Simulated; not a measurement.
Computed with an electronic-structure code, DFT PBE, scalar-relativistic, plane waves, PAW. All cells share a 420 eV cutoff and Γ-centred k meshes spaced at most about 0.3 Å⁻¹ (about 0.25 or finer for metals, 2π included). No spin polarisation.

These are static total energies at zero pressure.

Compare these two cells of Ti2C, each relaxed at this level.

1.

Space group Fd-3m:1 (No. 227). a = 8.634 Å, b = 8.634 Å, c = 8.634 Å, α = 90.00°, β = 90.00°, γ = 90.00°
| atom | site | symmetry | x | y | z |
| --- | --- | --- | --- | --- | --- |
| Ti | 32e | .3m | 0.3813 | 0.1187 | 0.1187 |
| C | 16d | .-3m | 0.1250 | 0.6250 | 0.1250 |

2.

Space group R-3m:H (No. 166). a = 3.084 Å, b = 3.084 Å, c = 14.483 Å, α = 90.00°, β = 90.00°, γ = 120.00°
```tsv
atom	site	symmetry	x	y	z
Ti	6c	3m	0.0000	0.0000	0.7453
C	3a	-3m	0.0000	0.0000	0.0000
```

Question: Which would you expect to be lower, and how large is the difference?

Answer: Cell 1 is lower, by 12 meV/atom. Cell 1 has space group Fd-3m (No. 227), 13.4 Å³/atom and no gap on its mesh; cell 2 has the anti-cadmium chloride type, space group R-3m (No. 166), 13.3 Å³/atom and no gap. In cell 1, Ti has 3 C at 2.11 Å and 12 Ti at 2.90–3.21 Å; C has 6 Ti at 2.11 Å. In cell 2, Ti has 3 C at 2.11 Å, 3 Ti at 2.89 Å and 9 Ti at 3.08–3.11 Å; C is surrounded by 6 Ti at 2.11 Å. Origin: cell 1 and cell 2, each reached from a Materials Project cell, among other starts.

The k mesh leaves some 4 meV/atom of noise in the energy of each metallic cell.
